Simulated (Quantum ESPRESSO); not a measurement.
# SiO2: single point with PBE

The system is SiO2.

```
Si O
1.0
     4.91656    0.00000    0.00000
    -2.45828    4.25786    0.00000
     0.00000    0.00000    5.43163
Si O
3 6
Direct
  0.46880 0.00000 0.66667
  0.53120 0.53120 0.00000
  0.00000 0.46880 0.33333
  0.73144 0.14454 0.45218
  0.85546 0.58690 0.11885
  0.41310 0.26856 0.78551
  0.26856 0.41310 0.21449
  0.58690 0.85546 0.88115
  0.14454 0.73144 0.54782
```

The cell comes from a database or a generator and needn't be the stable form of this composition.

```json
{
 "Program": "Quantum ESPRESSO 7.5",
 "Task": "single point",
 "Functional": "PBE",
 "Potentials or basis": "SSSP 1.3 efficiency PBE",
 "Cutoff": "748 eV",
 "Density cutoff": "5987 eV",
 "k mesh": "6 × 6 × 5",
 "Occupations": "fermi-dirac, width 0.05 eV",
 "Spin": "no spin polarisation",
 "Mixing beta": "0.5",
 "Most SCF iterations": "120",
 "SCF threshold": "1.8e-09 Ry"
}
```

```
Pressure               : 6.0 GPa
Largest force          : 0.313 eV/Å
Band gap on the k mesh : 5.95 eV, indirect (least direct gap 6.26 eV)
```

Forces in eV/Å, atoms in the order of the input:
```
Si   0.046  0.000  0.000
Si  -0.023 -0.040  0.000
Si  -0.023  0.040  0.000
O    0.143 -0.230 -0.158
O    0.128  0.239 -0.158
O   -0.271 -0.009 -0.158
O    0.128 -0.239  0.158
O    0.143  0.230  0.158
O   -0.271  0.009  0.158
```

Stress tensor (GPa, compression positive):
```
6.06 0.00 0.00
0.00 6.06 0.00
0.00 0.00 5.89
```

Levels at points of the mesh, in eV from the valence-band top:
```tsv
k point	band 20	band 21	band 22	band 23	band 24	band 25	band 26	band 27	band 28	band 29
(0.00, 0.00, 0.00)	-1.00	-1.00	-0.68	-0.31	-0.31	5.95	9.28	9.28	9.72	9.72
(0.00, -0.50, 0.00)	-1.10	-1.02	-0.77	-0.27	-0.03	8.22	8.96	9.65	9.69	10.52
```

It took 2.3 min on 1 thread of Arm Neoverse V1, on a shared host, peak memory 0.53 GiB.

Caveat: an odd mesh through Γ misses points on the zone boundary, where band edges often lie.
